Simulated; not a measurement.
# FeO (I4/mmm): reference runs, part 2 of 2

The steps go on from the part before.

### 4 Single point, PBEsol, collinear spin, ferromagnetic start (atoms moved at random, drawn with an rms of 0.05 Å)

Input file input.yaml:

```yaml
crystal:
  lattice:
    - [-1.602103413, 1.602103413, 2.08339225]
    - [1.602103413, -1.602103413, 2.08339225]
    - [1.602103413, 1.602103413, -2.08339225]
  atoms:
    - { symbol: Fe, position: [0.000111, 0.003767, -0.003933], spin: 3.0 }
    - { symbol: O, position: [0.503927, 0.50376, 0.014744] }
kpoints:
  mp_grid: { grid: [12, 12, 12] }
scf:
  occupations: { method: fermi_dirac, width: 0.05 }
hamiltonian:
  xc: pbesol
  pseudopotentials: { kind: all_electron, lapw: { basis_error: 0.001 } }
magnetization:
  spin_polarized: true
output:
  forces: true
  stress: true
  eigenvalues: true
  populations: true
```

Potentials or basis: all-electron LAPW, scalar-relativistic.

Run with:

```
dft run input.yaml --threads 2 --pin off --max-ram 6144MiB --backend cpu --events-out ev --progress --plain --runs-dir out
```

Standard output:

```text
Warning: RAYON_NUM_THREADS=2 ignored (pool sized by the plan → 2); use --threads N
Fe: projections on atomic orbitals take those of the free atom 1s2 2s2 2p6 3s2 3p6 3d6 4s2, of charge +0.00 (hamiltonian.pseudopotentials.projection_atoms)
O: projections on atomic orbitals take those of the free atom 1s2 2s2 2p4, of charge +0.00 (hamiltonian.pseudopotentials.projection_atoms)
LAPW: plane waves up to 10.090 Å⁻¹, error target 1.0e-3 eV per atom; small_component_spin mean_spin; O in spheres of 0.931 Å, 8 of its electrons in bands, Dirac shells []; Fe in spheres of 1.121 Å, 16 of its electrons in bands, Dirac shells [] (how accurate: hamiltonian.pseudopotentials.lapw.basis_error, Limitations)
Engine: dft, aarch64-unknown-linux-gnu
Pseudopotentials: kind: all_electron
Pseudopotential: Fe, LAPW, valence charge 16, lapw/all_electron/scalar/gaussian/Fe, Koelling and Harmon's equation, gaussian nucleus
Pseudopotential: O, LAPW, valence charge 8, lapw/all_electron/scalar/gaussian/O, Koelling and Harmon's equation, gaussian nucleus
Functional definition: PBEsol
  exchange = pbesol_x
  correlation = pbesol_c
Crystal: 2 atoms, lattice volume = 21.390 Å³
Basis set: ecut = 387.85350428619677 eV, 371 PW (Γ), exchange–correlation at level 2
Bands: 18, of which v1, the nominal top of the filled ones, is band 12 counted from 1 (11 counted from 0)
Symmetry: 1 space group operations
Space group: P1 (ITA 1), of the structure as read, at distance tolerance 2.8e-5 Å
Magnetic group: BNS 1.1 (UNI 1), of the structure as read, at distance tolerance 2.8e-5 Å
k-points: 868 of 1728 (time reversal used)
Non-local potential: Fe, projectors of the file, none
Non-local potential: O, projectors of the file, none
Initial density: superposition of atomic densities (chi_scale 0.1, normalization cell, long waves kept (reshape's long-wave potential 0.00 eV rms))
Starting moments: Σ|m| = 3 μB on 1 of 2 sites
Initial wavefunctions: plane waves of lowest kinetic energy (no species holds an atomic orbital)
Functional: x = pbesol(κ = 0.804, μ = 0.12345679012345678), c = pbesol(β = 0.046)
iter 1 solved again at ethr=8.46e-3 eV; its pass at ethr=1.00e-1 eV (dr2=2.03e0 eV) is discarded
SCF iter   1: F=—  HF=-36644.310028 eV  |F-HF|=—  |Δ(HF+E_count)|=         —  Δρ=6.42e-2 (↑5.74e-2 ↓6.42e-2)  dr2=2.03e0  dr2_m=3.40e-1  M=4.014 μB ∫|m|=4.015 μB  β_m=0.30  ethr=8.46e-3  ⟨swp⟩=2.0  Hψ=195643  notcnv=0
Mixer restart at iter 1: flushing history
preconditioner: auto → Kerker (q_TF=auto, 2.781 Å⁻¹)  [metal: Δε(μ)=0.002 eV  Ē_g=13.519 eV  σ=0.050 eV  W_gap=0.01  n_scr=12 (ndim 8)  ℏωp=30.0 eV  f_vac=0.000  D(μ)=1.58/eV (n_scr^D=14)]
spin=Collinear: Kerker preconditioning applied to the charge; magnetization (m = ρ↑ − ρ↓) channel mixes plain (no charge-response kernel on spin).
SCF iter   2: F=—  HF=-36643.427470 eV  |F-HF|=—  |Δ(HF+E_count)|=   8.83e-1  Δρ=3.49e-2 (↑3.49e-2 ↓3.38e-2)  dr2=4.60e-1  dr2_m=1.49e-1  M=4.002 μB ∫|m|=4.003 μB  β_m=0.47  ethr=8.46e-3  ⟨swp⟩=2.0  Hψ=92109  notcnv=0
SCF iter   3: F=—  HF=-36643.352284 eV  |F-HF|=—  |Δ(HF+E_count)|=   7.52e-2  Δρ=1.83e-2 (↑1.74e-2 ↓1.83e-2)  dr2=2.61e-1  dr2_m=1.79e-2  M=4.010 μB ∫|m|=4.014 μB  β_m=0.49  ethr=1.92e-3  ⟨swp⟩=2.0  Hψ=93669  notcnv=0
iter 4 solved again at ethr=5.25e-5 eV; its pass at ethr=1.09e-3 eV (dr2=1.26e-2 eV) is discarded
SCF iter   4: F=—  HF=-36643.277675 eV  |F-HF|=—  |Δ(HF+E_count)|=         —  Δρ=5.79e-3 (↑5.79e-3 ↓3.07e-3)  dr2=1.26e-2  dr2_m=1.58e-3  M=4.001 μB ∫|m|=4.009 μB  β_m=0.49  ethr=5.25e-5  ⟨swp⟩=2.0  Hψ=153623  notcnv=0
Mixer restart at iter 4: flushing history
the basis was enlarged: its passes take 643.9 KiB over the memory plan, 2 of 2 planned eigensolver slots
SCF iter   5: F=—  HF=-36643.279783 eV  |F-HF|=—  |Δ(HF+E_count)|=   2.11e-3  Δρ=4.30e-3 (↑4.30e-3 ↓2.27e-3)  dr2=1.15e-2  dr2_m=3.76e-4  M=4.002 μB ∫|m|=4.011 μB  β_m=0.54  ethr=5.24e-5  ⟨swp⟩=2.0  Hψ=85926  notcnv=0
SCF iter   6: F=—  HF=-36643.278812 eV  |F-HF|=—  |Δ(HF+E_count)|=   9.71e-4  Δρ=2.67e-3 (↑2.67e-3 ↓1.43e-3)  dr2=3.44e-3  dr2_m=2.36e-4  M=4.001 μB ∫|m|=4.011 μB  β_m=0.77  ethr=4.79e-5  ⟨swp⟩=2.0  Hψ=84042  notcnv=0
SCF iter   7: F=—  HF=-36643.279287 eV  |F-HF|=—  |Δ(HF+E_count)|=   4.75e-4  Δρ=2.74e-4 (↑1.75e-4 ↓2.74e-4)  dr2=4.40e-5  dr2_m=1.51e-6  M=4.001 μB ∫|m|=4.012 μB  β_m=0.89  ethr=1.43e-5  ⟨swp⟩=2.0  Hψ=84302  notcnv=0
SCF iter   8: F=—  HF=-36643.279298 eV  |F-HF|=—  |Δ(HF+E_count)|=   1.14e-5  Δρ=6.06e-5 (↑3.99e-5 ↓6.06e-5)  dr2=2.11e-6  dr2_m=4.85e-8  M=4.001 μB ∫|m|=4.012 μB  β_m=0.94  ethr=1.83e-7  ⟨swp⟩=2.0  Hψ=84290  notcnv=0
SCF iter   9: F=—  HF=-36643.279299 eV  |F-HF|=—  |Δ(HF+E_count)|=   6.30e-7  Δρ=1.86e-5 (↑1.60e-5 ↓1.86e-5)  dr2=1.90e-7  dr2_m=1.56e-9  M=4.001 μB ∫|m|=4.012 μB  β_m=0.76  ethr=8.80e-9  ⟨swp⟩=3.0  Hψ=88304  notcnv=0
SCF iter  10: F=—  HF=-36643.279299 eV  |F-HF|=—  |Δ(HF+E_count)|=   1.07e-7  Δρ=7.55e-6 (↑7.04e-6 ↓7.55e-6)  dr2=5.13e-8  dr2_m=2.48e-10  M=4.001 μB ∫|m|=4.012 μB  β_m=0.88  ethr=7.90e-10  ⟨swp⟩=2.9  Hψ=87850  notcnv=0
SCF iter  11: F=-36643.279299 eV  HF=-36643.279299 eV  |F-HF|=2.98e-10  |Δ(HF+E_count)|=   9.45e-9  Δρ=1.66e-6 (↑1.66e-6 ↓1.61e-6)  dr2=2.40e-9  dr2_m=1.20e-11  M=4.001 μB ∫|m|=4.012 μB  ethr=2.14e-10  ⟨swp⟩=2.0  Hψ=84279  notcnv=0
SCF 1 converged in 11 iterations: F = -36643.279299 eV  dr2 = 2.40e-9
SCF converged after 11 iterations
Magnetization: 4.0012 μB (14.0006 up, 9.9994 down)
Absolute magnetization: 4.0121 μB (∫|ρ↑−ρ↓|)
Spin contamination: 0.0126 ħ² per cell (⟨S²⟩ above its minimum at these occupations)
Per-site moments (μB) at R_I (Å): [(3.5802022135435756, 1.1214919971969006), (0.3118558971819403, 0.931378818127894)]
Free energy (F): -36643.279299 eV
Harris-Foulkes:  -36643.279299 eV  (|F-HF|=2.98e-10)
Internal energy: -36643.266373 eV  (E = F + TS)
E sigma→0 (E₀):  -36643.272836 eV
Entropy (-TS):   -0.012925 eV (-6.463 meV/atom)
Fermi energy:    13.359046 eV
--- Per-component energies (eV) ---
  E_band       = -1274.741561
  E_kinetic    = 37105.285489
  E_xc         = -1715.550004
  E_electrostatic = -72033.001858  (all electrons and nuclei)
  E_smearing   = -0.012925  (= −TS)
  E_closure    = 0.000000  (closes the sum)
  E_atoms      = -36626.719027  (free atoms, spherical and without spin; not in F)
  Σ components = -36643.279299   (vs F -36643.279299, Δ=0.00e0)
  Basis errors (estimates in eV, not in F): energy 4.2e-4 per atom: plane waves 3.8e-4 (2.1e-4 summed), levels above the bands 4.9e-115, relativity 3.7e-8, radial functions 4.4e-5, core shells 9.8e-8; eigenvalues (radial functions only) 2.8e-5; not estimated: angular momenta, meshes, grids; target (lapw.basis_error) 1.0e-3; muffin-tin radii O 0.931 Å, Fe 1.121 Å
--- Forces (eV/Å), atoms counted from 1 ---
  atom   1  Fe    -0.00482463    -0.00727949    -0.14616761
  atom   2  O      0.00482466     0.00728011     0.14616713
  max |Σ_I F_I| component: 6.24e-7 eV/Å
--- Stress (GPa, compression-positive) ---
      -17.135348       0.108281       0.034854
        0.108281     -17.143171       0.052815
        0.034854       0.052815     -13.732065
  P = ⅓ Tr σ = -16.0035 GPa (-160.035 kbar)
--- Band table (eV; the first three rows and the last of 1736) ---
  k-point 0 ↑: bands = ["-492.0917", "-76.2461", "-42.4228", "-42.4040", "-42.4023", "-6.9332", "9.2369", "9.3651", "9.3974", "9.5643", "9.6580", "9.8196", "9.8886", "9.9636", "13.0614", "28.2065", "29.6288", "29.6457"]
  k-point 1 ↑: bands = ["-492.0917", "-76.2458", "-42.4239", "-42.4049", "-42.4044", "-6.8601", "8.3695", "9.0109", "9.2469", "9.4607", "9.6819", "9.9447", "10.1858", "10.6428", "13.6431", "27.1139", "28.7741", "29.2563"]
  k-point 2 ↑: bands = ["-492.0917", "-76.2449", "-42.4271", "-42.4116", "-42.4062", "-6.6642", "7.2489", "8.6945", "8.9754", "9.3004", "9.7596", "10.2823", "10.5056", "10.9943", "15.0241", "25.9018", "26.5286", "27.6719"]
  k-point 867 ↓: bands = ["-491.8122", "-72.1392", "-38.4387", "-38.4379", "-38.4116", "-5.2290", "6.9031", "8.9211", "8.9271", "11.3956", "14.0838", "14.0849", "14.0956", "14.4207", "19.4247", "22.6832", "24.1015", "27.4642"]
--- Löwdin populations: 2 sites ---
  site symbol       q [e]    m [muB]
     0     Fe     24.8568     3.6338
     1      O      9.0036     0.3738
  spilling = 0.004106 (of n_electrons = 34.000000)
```

populations.tsv:

```text
# site	symbol	l	j	q_up	q_dn
# orbitals = lowdin
# n_electrons = 34.000000
# spilling = 0.004106
# projection_atom_Fe: 1s2 2s2 2p6 3s2 3p6 3d6 4s2
# projection_atom_O: 1s2 2s2 2p4
0	Fe	0_1S	-	0.999997	0.999997
0	Fe	0_2S	-	0.999841	0.999845
0	Fe	0_3S	-	0.995871	0.996068
0	Fe	0_4S	-	0.270418	0.236447
0	Fe	1_2P	-	2.999994	2.999998
0	Fe	1_3P	-	2.999375	2.998865
0	Fe	2_3D	-	4.979816	1.380263
1	O	0_1S	-	0.999708	0.999581
1	O	0_2S	-	0.944417	0.907294
1	O	1_2P	-	2.744556	2.408045
```

Wall time 4.6 min (2 threads of Arm Neoverse V1, shared host); peak memory 2 GiB.

What came out:

```
Free energy            : -36643.2793 eV
Pressure               : -16.0 GPa
Largest force          : 0.146 eV/Å
Band gap on the k mesh : none (metal or under the smearing width)
Net moment             : 4.00 μB per cell
Absolute moment        : 4.01 μB per cell
Site moments           : Fe +3.58; O +0.31 μB
Loewdin charges        : Fe +1.14; O -1.00 e
```

Forces in eV/Å, atoms in the order of the input:
```
Fe  -0.005 -0.007 -0.146
O    0.005  0.007  0.146
```

Levels at points of the mesh, in eV from the Fermi level:
Spin up:
```csv
k point,band 12,band 13,band 14,band 15,band 16,band 17
"(0.00, 0.00, 0.00)",-3.54,-3.47,-3.40,-0.30,14.85,16.27
"(0.00, 0.00, -0.50)",-2.88,-2.87,-2.79,4.63,7.75,10.60
"(0.00, -0.50, 0.00)",-2.51,-0.84,-0.23,3.64,7.72,10.97
"(0.00, -0.50, -0.50)",-2.51,-0.83,-0.21,3.64,7.72,10.96
"(-0.50, 0.00, 0.00)",-2.51,-0.84,-0.23,3.64,7.72,10.96
"(-0.50, 0.00, -0.50)",-2.51,-0.84,-0.21,3.64,7.72,10.96
"(-0.50, -0.50, 0.00)",-2.88,-2.86,-2.79,4.64,7.73,10.59
"(-0.50, -0.50, -0.50)",-2.84,-2.84,-2.76,4.75,8.78,9.55
```
Spin down:
| k point | band 7 | band 8 | band 9 | band 10 | band 11 | band 12 | band 13 | band 14 |
| --- | --- | --- | --- | --- | --- | --- | --- | --- |
| (0.00, 0.00, 0.00) | -3.41 | -3.09 | -3.08 | -0.73 | -0.72 | -0.43 | -0.32 | 0.07 |
| (0.00, 0.00, -0.50) | -6.64 | -4.46 | -3.91 | -1.86 | 0.54 | 0.55 | 0.80 | 1.03 |
| (0.00, -0.50, 0.00) | -7.66 | -5.01 | -4.84 | 0.26 | 0.52 | 0.63 | 2.21 | 2.79 |
| (0.00, -0.50, -0.50) | -7.66 | -5.02 | -4.85 | 0.26 | 0.52 | 0.64 | 2.23 | 2.82 |
| (-0.50, 0.00, 0.00) | -7.66 | -5.01 | -4.85 | 0.26 | 0.52 | 0.63 | 2.22 | 2.78 |
| (-0.50, 0.00, -0.50) | -7.66 | -5.02 | -4.85 | 0.26 | 0.52 | 0.64 | 2.21 | 2.82 |
| (-0.50, -0.50, 0.00) | -6.64 | -4.48 | -3.92 | -1.84 | 0.55 | 0.55 | 0.80 | 1.04 |
| (-0.50, -0.50, -0.50) | -6.46 | -4.44 | -4.43 | -1.96 | 0.72 | 0.73 | 0.74 | 1.06 |

Caveat: the atomic charges don't sum to the cell's charge; a cell with one magnetic atom can't hold antiferromagnetic order, which such compounds often take; semilocal functionals often make such compounds metallic where correlation or magnetic order opens a gap, which also shifts bond lengths.

### 5 Overview

| task | cell | cutoff (eV) | basis error allowed | gap on the mesh (eV) | pressure (GPa) | moment (μB) |
| --- | --- | --- | --- | --- | --- | --- |
| single point | as given | 376 | 0.001 eV/atom | none | -16.2 | 4.00 |
| equation of state | as given | - | 0.0005 eV/atom | - | - | - |
| single point | atoms moved at random, drawn with an rms of 0.05 Å | 388 | 0.001 eV/atom | none | -16.0 | 4.00 |

Alike in all rows: level PBEsol; potentials or basis all-electron LAPW, scalar-relativistic; spin collinear, ferromagnetic start; k mesh 12 × 12 × 12; smearing fermi-dirac 0.05 eV.

Caveats: a cell with one magnetic atom can't hold antiferromagnetic order, which such compounds often take (some runs); semilocal functionals often make such compounds metallic where correlation or magnetic order opens a gap, which also shifts bond lengths (some runs); so large a pressure means that the cell lies far from this level's equilibrium, or that cutoff or potentials fall short (some runs); the minimum lies near or beyond the end of the volumes run (some runs).

Compare energies only between runs with the same functional and basis.
